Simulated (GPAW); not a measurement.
# Cu2O (Cuprite) (Pn-3m) in GPAW: settings compared, part 2 of 2

GPAW 26.7.0.

### 3 Dielectric tensor, PBE+U (cell strained at random at fixed volume)

run.py

```python
import numpy as np
from ase.dft.bandgap import bandgap
from ase.io import read, write
from gpaw import GPAW, PW
from gpaw.response.df import DielectricFunction

atoms = read('Cu2O.cif')

calc = GPAW(mode=PW(650),
            xc='PBE',
            kpts={'size': (4, 4, 4), 'gamma': True},
            occupations={'name': 'fermi-dirac', 'width': 0.05},
            setups={'Cu': ':d,6.0'},
            nbands=51,
            convergence={'density': 1e-06},
            maxiter=80,
            txt='gpaw.txt')
atoms.calc = calc
energy = atoms.get_potential_energy()
calc.write('gs.gpw')
write('result.traj', atoms)
print(f'Energy: {energy:.6f} eV')
print('Fermi level:', round(calc.get_fermi_level(), 4), 'eV')
print(f'Gap: {bandgap(calc)[0]:.4f} eV, direct: {bandgap(calc, direct=True)[0]:.4f} eV')

for size in [(3, 3, 3), (4, 4, 4)]:
    name = 'x'.join(str(n) for n in size)
    dense = calc.fixed_density(kpts={'size': size, 'gamma': True},
                               nbands=154, convergence={'bands': 148},
                               update_fermi_level=True, txt=f'dense-{name}.txt')
    dense.write(f'{name}.gpw', mode='all')
    df = DielectricFunction(f'{name}.gpw', frequencies=np.array([0.0]), hilbert=False, eta=0.001,
                            ecut=30, nbands=148, intraband=False, txt=f'df-{name}.txt')
    for xc in ['RPA', 'Bootstrap', 'LR0.1']:
        for direction in ['x', 'y', 'z', [0, 1, 1], [1, 0, 1], [1, 1, 0]]:
            e0, e = df.get_macroscopic_dielectric_constant(xc=xc, direction=direction)
            print(f'{name} {xc} {direction}: {e0:.4f} without, {e:.4f} with local fields')
```

Cu2O.cif

```cif
data_Cu2O
_cell_length_a 4.26884382
_cell_length_b 4.23152180
_cell_length_c 4.28268181
_cell_angle_alpha 88.11468165
_cell_angle_beta 89.45464811
_cell_angle_gamma 89.21395678
_space_group_name_H-M_alt 'P1'
_space_group_name_Hall 'P 1'
_space_group_IT_number 1
loop_
_space_group_symop_operation_xyz
'x,y,z'
loop_
_atom_site_label
_atom_site_type_symbol
_atom_site_symmetry_multiplicity
_atom_site_Wyckoff_symbol
_atom_site_fract_x
_atom_site_fract_y
_atom_site_fract_z
_atom_site_occupancy
Cu1 Cu 1 a 0.7500000000 0.2500000000 0.7500000000 1
Cu2 Cu 1 a 0.7500000000 0.7500000000 0.2500000000 1
Cu3 Cu 1 a 0.2500000000 0.7500000000 0.7500000000 1
Cu4 Cu 1 a 0.2500000000 0.2500000000 0.2500000000 1
O1 O 1 a 0.5000000000 0.5000000000 0.5000000000 1
O2 O 1 a 0.0000000000 0.0000000000 0.0000000000 1
```

Potentials or basis: GPAW PAW data sets (gpaw-data 1.2.1), pw.

Launch:

```
$ OMP_NUM_THREADS=1 python run.py
```

gpaw.txt:

```text
__  _  _
 | _ |_)|_||  |
 |__||  | ||/\| - 26.7.0

Input parameters:
  mode=PW(ecut=650.0),
  convergence={'density': 1e-06},
  kpts=MonkhorstPack(size=(4, 4, 4), gamma=True),
  maxiter=80,
  nbands=51,
  occupations=Occupations(name='fermi-dirac', width=0.05),
  setups={'Cu': ':d,6.0'},
  xc=XC(name='PBE')

Diagonalizing LCAO Hamiltonian
Converting LCAO to pw mode

            Cu
                Cu
              O  Cu
          Cu

       O

Atoms  # Å, Bohr magnetons
|   | symbol |        x |        y |        z |    initial magnetic moments |
|---|--------|----------|----------|----------|-----------------------------|
| 0 |     Cu | 3.246718 | 1.163044 | 3.210141 | ( 0.0000,  0.0000,  0.0000) |
| 1 |     Cu | 3.255362 | 3.208430 | 1.070047 | ( 0.0000,  0.0000,  0.0000) |
| 2 |     Cu | 1.141321 | 3.278605 | 3.210141 | ( 0.0000,  0.0000,  0.0000) |
| 3 |     Cu | 1.091914 | 1.092868 | 1.070047 | ( 0.0000,  0.0000,  0.0000) |
| 4 |      O | 2.183829 | 2.185737 | 2.140094 | ( 0.0000,  0.0000,  0.0000) |
| 5 |      O | 0.000000 | 0.000000 | 0.000000 | ( 0.0000,  0.0000,  0.0000) |

Unit cell  # Å
| periodic |        x |        y |        z |  lengths |    angles |
|----------|----------|----------|----------|----------|-----------|
|      yes | 4.268844 | 0.000000 | 0.000000 | 4.268844 | 88.114682 |
|      yes | 0.058051 | 4.231124 | 0.000000 | 4.231522 | 89.454648 |
|      yes | 0.040763 | 0.140350 | 4.280187 | 4.282682 | 89.213957 |

Number of symmetries: 1
Symmetry operations  # r_c * U_cc + t_c -> r_c
|   | kind |            matrix            |
|---|------|------------------------------|
| 0 |  E   |  1, 0, 0,  0, 1, 0,  0, 0, 1 |

BZ-sampling:
  Number of BZ points: 64
  Number of IBZ points: 36

  Monkhorst-Pack size: [4, 4, 4]
  Monkhorst-Pack shift: [0.125, 0.125, 0.125]

K-points  # in reciprocal-cell coordinates
|     |                                coordinates |     weight |
|-----|--------------------------------------------|------------|
|   0 | (  0.00000000,   0.00000000,   0.00000000) | 0.01562500 |
|   1 | (  0.00000000,   0.00000000,   0.25000000) | 0.03125000 |
|   2 | (  0.00000000,   0.00000000,   0.50000000) | 0.01562500 |
|   3 | (  0.00000000,   0.25000000,  -0.25000000) | 0.03125000 |
|   4 | (  0.00000000,   0.25000000,   0.00000000) | 0.03125000 |
|   5 | (  0.00000000,   0.25000000,   0.25000000) | 0.03125000 |
|   6 | (  0.00000000,   0.25000000,   0.50000000) | 0.03125000 |
|   7 | (  0.00000000,   0.50000000,   0.00000000) | 0.01562500 |
|   8 | (  0.00000000,   0.50000000,   0.25000000) | 0.03125000 |
|   9 | (  0.00000000,   0.50000000,   0.50000000) | 0.01562500 |
| ... |                                            |            |
|  35 | (  0.50000000,   0.50000000,   0.50000000) | 0.01562500 |

Plane wave coefficients: 2930
Cutoff: 650.0 eV

Spin-components: 1 (collinear spins)
Bands:           51
Projectors:      34
Spin-degeneracy: 2
Datatype:        complex128

Density:
  Valence electrons: 56.0
  Components: 1
  Grid points: [27 25 27]
  Charge: 0.0  # |e|

Potential:
  Grid points: [27 25 27]

species:
  Cu:
    name:    Copper
    Z:       29.0
    valence: 11
    core:    18
    charge:  0.0  # [|e|]
    Hubbard: {U: 6.0,  # eV
              l: 2,
              scale: True}
    compensation charges:
      type: gauss
      rc: 0.33  # [Å]
      lmax: 2
    cutoffs:
      filter: 2.06  # [Å]
      core: 2.43  # [Å]
    projectors
    | kind |    occ | energy [eV] | rcut [Å] |
    |------|--------|-------------|----------|
    |   4s |  1.000 |      -4.609 |    1.164 |
    |   4p |  0.000 |      -0.698 |    1.164 |
    |   3d | 10.000 |      -5.039 |    1.058 |
    |    s |        |      22.603 |    1.164 |
    |    p |        |      26.513 |    1.164 |
    |    d |        |      22.172 |    1.058 |

    Using partial waves for Cu as LCAO basis

  O:
    name:    Oxygen
    Z:       8.0
    valence: 6
    core:    2
    charge:  0.0  # [|e|]
    compensation charges:
      type: gauss
      rc: 0.21  # [Å]
      lmax: 2
    cutoffs:
      filter: 1.17  # [Å]
      core: 0.83  # [Å]
    projectors
    | kind |    occ | energy [eV] | rcut [Å] |
    |------|--------|-------------|----------|
    |   2s |  2.000 |     -23.961 |    0.688 |
    |   2p |  4.000 |      -9.029 |    0.598 |
    |    s |        |       3.251 |    0.688 |
    |    p |        |      18.182 |    0.598 |
    |    d |        |       0.000 |    0.619 |

    Using partial waves for O as LCAO basis

Reference energy: -184167.511967  # eV

eigensolver:
  PPCG
  Converge bands: occupied
  niter=2

density mixing:
  MSR1-Mixer
  Pratt-step length: 0.05
  Maximum mixing coefficient: 0.75
  Old densities: 10
  SVD Regularization: 0.005
  Good broyden scale: 1.0
  Trust region scale: 1.0
  Backstep threshold: 4.0
  History deletion threshold: 6.0
  Fourier metric: weight=20.0, sigma=0.015

occupation numbers:
  Fermi-Dirac:
    width: 0.0500  # eV

poisson solver:
  ecut: 5200.0  # eV

xc functional:
  name: PBE with 2 nearest neighbor stencil

convergence criteria:
- Maximum integral of absolute [dens]ity change: 1e-06 electrons / valence electron
- Maximum [total energy] change in last 3 cyles: 0.0005 eV / valence electron
- Maximum integral of absolute [eigenst]ate change: 4e-08 eV^2 / valence electron
maximum number of iterations: 80

SCF iterations
|iter     | |      energy | eigst |  dens |
|---------|-|-------------|-------|-------|
|iter:   1| |  -28.371051 | +0.09 |       |
|iter:   2| |  -27.590121 | -1.83 | -1.22 |
|iter:   3| |  -25.877454 | -1.07 | -1.28 |
|iter:   4| |  -25.890565 | -2.98 | -1.81 |
|iter:   5| |  -25.924334 | -3.27 | -2.03 |
|iter:   6| |  -25.919581 | -3.65 | -2.36 |
|iter:   7| |  -25.920047c| -5.01 | -2.93 |
|iter:   8| |  -25.920102c| -5.47 | -3.24 |
|iter:   9| |  -25.920125c| -5.83 | -3.50 |
|iter:  10| |  -25.920124c| -7.02 | -4.09 |
|iter:  11| |  -25.920125c| -8.33c| -4.57 |
|iter:  12| |  -25.920125c| -8.11c| -4.81 |
|iter:  13| |  -25.920125c| -8.28c| -5.60 |
|iter:  14| |  -25.920125c| -8.86c| -5.77 |
|iter:  15| |  -25.920125c| -9.90c| -6.11c|

Converged in 15 steps
Energy contributions relative to reference atoms: (reference = -184167.511967)

Energy contributions:
  Kinetic:          93.920507
  Coulomb:         -89.075804
  Zero:              0.176041
  External:          0.000000
  Xc:              -30.940863
  Entropy:          -0.000014
  Spinorbit:         0.000000
  ----------------------------
  Free energy:     -25.920132
  Extrapolated:    -25.920125

dipole moment: (-12.242039, -12.258295, -12.001539)  # |e|*Ang

Fermi level: 5.020
Eigenvalues  # (at kpt = [0.000, 0.000, 0.000])
| band index |      eig [eV] | occ [0-2] |
|------------|---------------|-----------|
|          0 |       -14.824 |     2.000 |
|        ... |               |           |
|         20 |         1.839 |     2.000 |
|         21 |         1.845 |     2.000 |
|         22 |         2.015 |     2.000 |
|         23 |         2.067 |     2.000 |
|         24 |         2.105 |     2.000 |
|         25 |         4.539 |     2.000 |
[... 8 lines left out ...]
|         34 |        14.555 |     0.000 |
|         35 |        14.751 |     0.000 |
|        ... |               |           |
|         50 |        28.057 |     0.000 |

Gap: 0.828 eV
Transition (v -> c):
  (s=0, k=0, n=27, [0.00, 0.00, 0.00]) -> (s=0, k=0, n=28, [0.00, 0.00, 0.00])
No difference between direct/indirect transitions
# Writing to gs.gpw (mode='')
```

stdout:

```text
Energy: -25.920125 eV
Fermi level: 5.0201 eV
Gap: 0.8276 eV, direct: 0.8276 eV
3x3x3 RPA x: 7.5247 without, 7.2139 with local fields
3x3x3 RPA y: 7.4742 without, 7.1653 with local fields
3x3x3 RPA z: 7.5957 without, 7.2841 with local fields
[... 23 lines left out ...]
4x4x4 Bootstrap z: 6.9534 without, 7.4983 with local fields
4x4x4 Bootstrap [0, 1, 1]: 6.9048 without, 7.4341 with local fields
4x4x4 Bootstrap [1, 0, 1]: 6.9380 without, 7.4784 with local fields
4x4x4 Bootstrap [1, 1, 0]: 6.8934 without, 7.4312 with local fields
4x4x4 LR0.1 x: 6.9149 without, 6.8939 with local fields
4x4x4 LR0.1 y: 6.8916 without, 6.8689 with local fields
4x4x4 LR0.1 z: 6.9534 without, 6.9359 with local fields
4x4x4 LR0.1 [0, 1, 1]: 6.9048 without, 6.8689 with local fields
4x4x4 LR0.1 [1, 0, 1]: 6.9380 without, 6.9151 with local fields
4x4x4 LR0.1 [1, 1, 0]: 6.8934 without, 6.8648 with local fields
```

It took 42 min on 1 thread of Arm Neoverse N1, shared host; peak memory 0.87 GiB.

What came out:

| Property | Result |
| --- | --- |
| Free energy | -25.9201 eV |
| Band gap on the k mesh | 0.83 eV, direct |
| Electronic dielectric tensor (diagonal) | 6.63, 6.61, 6.67 |

Electronic dielectric tensor:
```
 6.63 -0.02  0.00
-0.02  6.61 -0.03
 0.00 -0.03  6.67
```

Caveat: the k mesh is coarse; the dielectric constant isn't converged in the k mesh; the long-wavelength limit can be off by several per cent where d states take part; response on these states lacks terms of the Hamiltonian.
